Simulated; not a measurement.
# How much does the functional matter for the cell of YAl2Si2?

The starting cell is an entry of the Crystallography Open Database (1999):

```xyz
5
Lattice="4.1950 0.0000 0.0000 -2.0975 3.6330 0.0000 0.0000 0.0000 6.5810" Properties=species:S:1:pos:R:3 pbc="T T T"
Y     0.0000    0.0000    0.0000
Al    0.0000    2.4220    4.2408
Al    2.0975    1.2110    2.3402
Si    0.0000    2.4220    1.7104
Si    2.0975    1.2110    4.8706
```

Atoms and cell were relaxed at zero pressure with plane-wave PAW DFT (one set of PAW datasets, made under PBE, for all functionals; 420 eV; 9×9×5 Γ-centred mesh, fermi-dirac occupations of width 0.100 eV; no spin polarisation, no spin-orbit coupling, no dispersion correction), keeping the symmetry (P-3m1, No. 164).

Task: Which functional gives the smallest cell, and how wide is the spread?

Result: The relaxed conventional cells:

```json
{"functional": "LDA", "a (Å)": "4.143", "c (Å)": "6.450", "volume (Å³/atom)": "19.18", "formation energy (eV/atom)": "-0.417"}
{"functional": "PBEsol", "a (Å)": "4.175", "c (Å)": "6.501", "volume (Å³/atom)": "19.62", "formation energy (eV/atom)": "-0.402"}
{"functional": "PBE", "a (Å)": "4.207", "c (Å)": "6.574", "volume (Å³/atom)": "20.15", "formation energy (eV/atom)": "-0.383"}
{"functional": "the entry", "a (Å)": "4.195", "c (Å)": "6.581", "volume (Å³/atom)": "20.06", "formation energy (eV/atom)": "–"}
```

LDA gives the smallest volume and PBE the largest, 5.1 % more, the usual order, since LDA overbinds and PBE's gradient terms loosen the lattice. Against the entry's volume: LDA -4.4 %, PBEsol -2.2 %, PBE +0.4 %; PBE comes nearest. The formation energies span 0.03 eV an atom, lowest under LDA.

Caveats: each relaxation keeps the start's symmetry, so a distorted cell may lie lower; computed cells are at 0 K with fixed nuclei, while the entry holds thermal expansion, often some tenths of a per cent in volume and more in soft crystals; formation energies are at zero smearing against the elements' usual phases under the same functional, gases as free molecules, uncorrected.

Time and hardware: 4 timed runs behind this (inputs of 5 atoms) took 14 to 31 s of wall time each, on 2 threads of Arm Neoverse V1. Launch command: `dft run input.yaml --threads 2 --pin off --max-ram 5632MiB --backend cpu --events-out ev --progress --plain --runs-dir out`. The hosts were shared with other jobs. The program was a development build.
